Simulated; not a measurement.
**Settings compared: NaNbSe₂**

The command:

```bash
dft run input.yaml --threads 1 --pin off --max-ram 2560MiB --backend cpu --events-out ev --progress --plain --runs-dir out
```

The input file (plane waves):

```yaml
crystal:
  lattice:
    - [1.725193, 2.988117, 0.0]
    - [-1.725193, 2.988117, 0.0]
    - [0.0, 0.0, 15.252767]
  atoms:
    - { symbol: Se, position: [0.3333, 0.3334, 0.141] }
    - { symbol: Se, position: [0.6666, 0.6667, 0.641] }
    - { symbol: Se, position: [0.3333, 0.3334, 0.359] }
    - { symbol: Se, position: [0.6667, 0.6667, 0.859] }
    - { symbol: Nb, position: [0.0, 0.0, 0.25] }
    - { symbol: Nb, position: [0.0, 0.0, 0.75] }
    - { symbol: Na, position: [0.0, 0.0, 0.0] }
    - { symbol: Na, position: [0.0, 0.0, 0.5] }
  symmetry: { tolerance: 0.0003 }
kpoints:
  mp_grid: { grid: [6, 6, 2], shift: [0, 0, 0] }
magnetization:
  spin_polarized: false
scf:
  occupations: { method: fermi_dirac }
hamiltonian:
  pseudopotentials: { kind: paw }
  xc: pbe
basis:
  ecutwfc: 420
output:
  forces: true
  stress: true
  eigenvalues: true
  write_density: true
  write_potential: true
  elf: true
  volumetric_format: npy
relax:
  max_steps: 40
  cell: {}
```

Origin of the cell: a database entry, scaled a little.

The smearing width isn't typed, so it takes its default of 0.1 eV.

Output of this run (shortened):

```
SCF iter   1: F=—  HF=-33961.673086 eV  Δρ=3.48e-3  dr2=5.93e-3
SCF iter   2: F=—  HF=-33961.687642 eV  Δρ=1.58e-3  dr2=8.93e-3
SCF iter   3: F=—  HF=-33961.688299 eV  Δρ=1.66e-3  dr2=1.63e-2  defer=1
SCF iter   4: F=—  HF=-33961.686051 eV  Δρ=4.28e-4  dr2=4.62e-4
SCF iter   5: F=—  HF=-33961.685918 eV  Δρ=7.60e-5  dr2=1.23e-5
SCF iter   6: F=—  HF=-33961.685894 eV  Δρ=9.52e-6  dr2=1.35e-7
SCF iter   7: F=-33961.685894 eV  HF=-33961.685894 eV  Δρ=1.92e-6  dr2=3.04e-9
relax step   1: F+E_penalty+E_count = -33961.685894 eV  Δ(F+E_penalty+E_count) = +0.000e0 eV  max|allowed force component| = 2.978e-1 eV/Å  Δτ_max = 0.0000 Å  P = +4.935 GPa  Ω = 157.258 Å³ […]
relax step   2: F+E_penalty+E_count = -33961.854830 eV  Δ(F+E_penalty+E_count) = -1.689e-1 eV  max|allowed force component| = 7.011e-2 eV/Å  Δτ_max = 0.0023 Å  P = -1.815 GPa  Ω = 170.523 Å³ […]
relax step   3: F+E_penalty+E_count = -33961.884660 eV  Δ(F+E_penalty+E_count) = -2.983e-2 eV  max|allowed force component| = 6.920e-4 eV/Å  Δτ_max = 0.0023 Å  P = -0.272 GPa  Ω = 166.801 Å³ […]
relax step   4: F+E_penalty+E_count = -33961.885309 eV  Δ(F+E_penalty+E_count) = -6.491e-4 eV  max|allowed force component| = 8.918e-3 eV/Å  Δτ_max = 0.0018 Å  P = -0.004 GPa  Ω = 166.146 Å³ […]
relax step   5: F+E_penalty+E_count = -33961.885981 eV  Δ(F+E_penalty+E_count) = -6.717e-4 eV  max|allowed force component| = 8.881e-3 eV/Å  Δτ_max = 0.0000 Å  P = -0.007 GPa  Ω = 166.146 Å³  stress off target by 3.99e-2 GPa […]
SCF 5 converged in 8 iterations: F = -33961.885981 eV  dr2 = 3.69e-12
basis re-selected at this cell: Δ(F+E_penalty+E_count) = -6.717e-4 eV, ΔP = -0.003 GPa vs the last step (what re-selecting the basis moved, of the pressure what is left beyond the Pulay corre […]
SCF converged after 8 iterations
Free energy (F): -33961.885981 eV
Harris-Foulkes:  -33961.885981 eV  (|F-HF|=7.28e-12)
Internal energy: -33961.878116 eV  (E = F + TS)
E sigma→0 (E₀):  -33961.882048 eV
Entropy (-TS):   -0.007865 eV (-0.983 meV/atom)
Fermi energy:    10.994885 eV
--- Per-component energies (eV) ---
  E_band       = -2070.665750
  E_kinetic    = 1507.109865
  E_local      = -14044.497929  (includes V_loc(G=0)·N_el)
  E_nonlocal   = -1914.318646
  E_hartree    = 6360.396232
  E_xc         = -848.947113
  E_vxc        = -923.204494  (∫ρ·V_xc dr)
  E_paw        = -14317.445747  (= ΣΔE_a)
  E_vpaw       = 583.455490  (= ΣTr[D̂ρ^β])
  E_aug_tail   = -0.002420  (compensation charges beyond the density's cutoff)
  E_ewald      = -10704.172357
  E_smearing   = -0.007865  (= −TS)
  Σ components = -33961.885981   (vs F -33961.885981, Δ=0.00e0)
--- Forces (eV/Å), atoms counted from 1 ---
  atom   1  Se     0.000000    -0.000000    -0.008881
  atom   2  Se    -0.000000     0.000000    -0.008881
  atom   3  Se    -0.000000    -0.000000     0.008881
  atom   4  Se    -0.000000     0.000000     0.008881
  atom   5  Nb    -0.000000     0.000000     0.000000
  atom   6  Nb    -0.000000     0.000000    -0.000000
  atom   7  Na     0.000000    -0.000000     0.000000
  atom   8  Na     0.000000    -0.000000     0.000000
  max |Σ_I F_I| component: 3.47e-17 eV/Å
--- Stress (GPa, compression-positive) ---
        0.009401      -0.000000       0.000000
       -0.000000       0.009401       0.000000
        0.000000       0.000000      -0.039876
  P = ⅓ Tr σ = -0.0070 GPa (-0.070 kbar)
--- Relaxed structure (4 steps of the walk, 4 accepted, 1 SCFs on fresh bases) ---
  F+E_penalty+E_count = -33961.885981 eV   max|allowed force component| = 8.881e-3 eV/Å   (the final SCF, on the basis selected at the relaxed cell)
  cell:  # Å, volume = 166.1456 Å³
    - [1.786100, 3.093616, 0.0]
    - [-1.786100, 3.093616, 0.0]
    - [0.0, 0.0, 15.034423]
  atoms:
    - { symbol: Se, position: [0.333333, 0.333333, 0.140585] }
    - { symbol: Se, position: [0.666667, 0.666667, 0.640585] }
    - { symbol: Se, position: [0.333333, 0.333333, 0.359415] }
    - { symbol: Se, position: [0.666667, 0.666667, 0.859415] }
    - { symbol: Nb, position: [-5.435e-17, 2.929e-17, 0.25] }
    - { symbol: Nb, position: [-5.435e-17, 2.929e-17, 0.750000] }
    - { symbol: Na, position: [-5.435e-17, 2.929e-17, 0.0] }
    - { symbol: Na, position: [-5.435e-17, 2.929e-17, 0.5] }
```

The same input was run again with these changes:

1. `scf.occupations.method` fermi_dirac → cold; `scf.occupations.width` default → 0.05
2. `hamiltonian.xc` pbe → rpbe
3. `relax.f_tol` default → 0.1; `relax.max_displacement` default → 0.3; `kpoints.mp_grid.shift` [0, 0, 0] → [0.5, 0.5, 0.5]
4. `hamiltonian.hubbard` default → { sites: [{ species: Nb, l: d, u_eff: 8.0 }], double_counting: amf }; `scf.occupations.method` fermi_dirac → gaussian; `scf.occupations.width` default → 0.005

```json
{"run": "base", "end": "converged", "SCF iterations": "33", "volume (Å³/atom)": "20.77", "max force component (eV/Å)": "0.009", "moment (μB)": "–", "ΔE(σ→0) (meV/atom)": "0"}
{"run": "1", "end": "converged", "SCF iterations": "33", "volume (Å³/atom)": "20.77", "max force component (eV/Å)": "0.009", "moment (μB)": "–", "ΔE(σ→0) (meV/atom)": "-0.27"}
{"run": "2", "end": "converged", "SCF iterations": "35", "volume (Å³/atom)": "21.41", "max force component (eV/Å)": "0.003", "moment (μB)": "–", "ΔE(σ→0) (meV/atom)": "–"}
{"run": "3", "end": "converged", "SCF iterations": "33", "volume (Å³/atom)": "20.77", "max force component (eV/Å)": "0.009", "moment (μB)": "–", "ΔE(σ→0) (meV/atom)": "-0.75"}
{"run": "4", "end": "converged", "SCF iterations": "85", "volume (Å³/atom)": "22.82", "max force component (eV/Å)": "0.001", "moment (μB)": "–", "ΔE(σ→0) (meV/atom)": "–"}
```

Energies are compared only where functional, datasets, charge and starting cell are the same.

Caveats of the base run: the relaxation held the start's symmetry, so the end may be a saddle point.

Run 2: forces of this functional can be a tenth off on datasets made under PBE.
Run 3: the k mesh keeps only part of the crystal's symmetry.
Run 4: no dispersion correction, so spacings can come out too large where layers or molecules are weakly bound.

The base run ran for 67 s of wall time on 1 CPU thread(s) of a shared host, from the program's own first density.
